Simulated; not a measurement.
# AgO under changes of volume

One of the cells (13.963 Å³/atom); the others are scaled copies at fixed shape and fractional positions:

```
Ag O
1.0
     0.00000    2.40800    2.40800
     2.40800    0.00000    2.40800
     2.40800    2.40800    0.00000
Ag O
1 1
Direct
  0.00000 0.00000 0.00000
  0.75000 0.75000 0.75000
```

| Property | Result |
| --- | --- |
| Program | unnamed code |
| Functional | PBE |
| Potentials or basis | built-in PAW |
| Cutoff | 420 eV (not typed: the program's choice for these potentials) |
| k mesh | 10 × 10 × 10 |
| Occupations | fermi-dirac, width 0.05 eV |
| Spin | no spin polarisation |

```tsv
volume (Å³/atom)	energy over the lowest point (meV/atom)	pressure (GPa)
13.125	193.55	30.2
13.404	144.89	25.7
13.683	?	?
13.963	69.36	18.0
14.242	41.04	14.7
14.521	18.06	11.8
14.800	0.00	9.1
```

Q: What does the run at 13.683 Å³/atom give?

A: Energy over the lowest point 103.79 meV/atom; pressure 21.6 GPa.

Worked out: A Birch-Murnaghan fit of order 3 (a polynomial in V^(-2/3)) to the other rows has no minimum within the range. It gives 103.81 meV/atom at 13.683 Å³/atom, against the run's 103.79, and -dE/dV = 21.6 GPa, against 21.6.

Energies are extrapolated to zero smearing.

Caveats: an odd number of electrons without spin polarisation forces a metal; a magnetic or distorted state may lie lower.

Time and hardware: 7 timed runs behind this (PBE single point; inputs of 2 atoms) needed 1.9 to 3.7 s of wall time each (median 2.6 s), on one thread of Intel Xeon at 2.3 GHz. Launch command: `dft run input.yaml --threads 1 --pin off --max-ram 3584MiB --backend cpu --events-out ev --progress --plain --runs-dir out`. The hosts were shared with other jobs. The program was a development build.
